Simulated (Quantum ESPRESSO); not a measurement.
HgS under changes of volume

One of the cells (21.736 Å³/atom); the others are scaled copies at fixed shape and fractional positions:

```
Hg S
1.0
     0.00000    2.79076    2.79076
     2.79076    0.00000    2.79076
     2.79076    2.79076    0.00000
Hg S
1 1
Direct
  0.00000 0.00000 0.00000
  0.50000 0.50000 0.50000
```

Measurements of this composition are mostly on another form, of space group No. 152.

* Program: Quantum ESPRESSO 7.5
* Functional: PBE
* Potentials or basis: SSSP 1.3 efficiency PBE
* Cutoff: 816 eV
* Density cutoff: 5987 eV
* k mesh: 8 × 8 × 8
* Occupations: fermi-dirac, width 0.05 eV
* Spin: no spin polarisation

| volume (Å³/atom) | energy over the lowest point (meV/atom) | pressure (GPa) |
| --- | --- | --- |
| 20.431 | 11.33 | 3.7 |
| 20.866 | ? | ? |
| 21.301 | 0.00 | 0.5 |
| 21.736 | 0.43 | -0.9 |
| 22.170 | 4.29 | -2.0 |
| 22.605 | 11.18 | -3.1 |
| 23.040 | 20.74 | -4.0 |

Q: What does the run at 20.866 Å³/atom give?

A: Energy over the lowest point 3.47 meV/atom; pressure 2.0 GPa.

Worked out: A Birch-Murnaghan fit of order 3 (a polynomial in V^(-2/3)) to the other rows has its minimum at 21.46 Å³/atom with B0 = V·E''(V) = 67 GPa and B' = 5.2. It gives 3.46 meV/atom at 20.866 Å³/atom, against the run's 3.47, and -dE/dV = 2.1 GPa, against 2.0.

Energies are extrapolated to zero smearing.

Timing: 7 timed runs behind this (PBE single point; inputs of 2 atoms) took 32 to 39 s of wall time each (median 34 s), on one thread of Arm Neoverse V1. Launch command: `OMP_NUM_THREADS=1 pw.x -in pw.in > pw.out`. The hosts were shared with other jobs.
